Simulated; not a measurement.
MnI2 (P-3m1); free moments from the typed start.

```
Mn I
1.0
     4.16000    0.00000    0.00000
    -2.08000    3.60267    0.00000
     0.00000    0.00000    6.82000
Mn I
1 2
Direct
  0.00000 0.00000 0.00000
  0.33333 0.66667 0.25000
  0.66667 0.33333 0.75000
```

The source of the geometry is a structure as deposited in COD (the entry's cell lengths or inner coordinates differ somewhat from later room-temperature determinations); atoms and cell stay fixed.

Settings: LDA, 9×9×5 k mesh, Fermi–Dirac smearing of 0.05 eV. PAW means the program on its default frozen-core files. Site moments are integrated in spheres about the atoms. Start moments (μB): Mn1 4.

The self-consistent cycle went as follows.

| iteration | Harris–Foulkes energy less the last (meV) | density residual (eV) | M (μB) | ∫|m| (μB) |
| --- | --- | --- | --- | --- |
| 1 | -9772.430 | 1.8e+02 | 0.4002 | 0.8022 |
| 2 | -3896.058 | 1.6e+01 | 4.9035 | 4.9037 |
| 3 | -689.554 | 3.4e+00 | 4.9999 | 4.9999 |
| 4 | -34.552 | 6.3e-01 | 4.9998 | 4.9998 |
| 5 | -21.512 | 2.1e-01 | 4.9999 | 4.9999 |
| 6 | -8.789 | 4.1e-02 | 5.0000 | 5.0000 |
| 7 | -1.416 | 1.2e-02 | 5.0000 | 5.0000 |
| 8 | 0.017 | 1.2e-03 | 5.0000 | 5.0000 |
| 9 | 0.018 | 7.4e-05 | 5.0000 | 5.0000 |
| 10 | 0.002 | 9.4e-06 | 5.0000 | 5.0000 |
| 11 | 0.001 | 2.8e-06 | 5.0000 | 5.0000 |
| 12 | 0.000 | 4.6e-07 | 5.0000 | 5.0000 |
| 13 | 0.000 | 1.4e-07 | 5.0000 | 5.0000 |
| 14 | 0.000 | 4.3e-09 | 5.0000 | 5.0000 |

Site moments (μB): Mn1 4.45, I2 0.11, I3 0.11. Cell moment 5.00 μB.

The PAW files were made with PBE; the program remakes their cores once for the run's functional and then keeps them frozen. The runs typed with the search for lower states off end where their start leads. Spin–orbit coupling is left out although heavy atoms are present. None of this fixes the real material's magnetic order: only patterns that fit the cell were computed, at zero temperature, with a functional that can overstate moments.

The run behind this (3 atoms in its input) took 7.7 s on 2 threads of Intel Xeon Platinum 8488C (Sapphire Rapids), with a peak memory of 0.58 GiB. The command was `dft run input.yaml --threads 2 --pin off --max-ram 6144MiB --backend cpu --events-out ev --progress --plain --runs-dir out`. The host was shared with other jobs. The program was a development build.
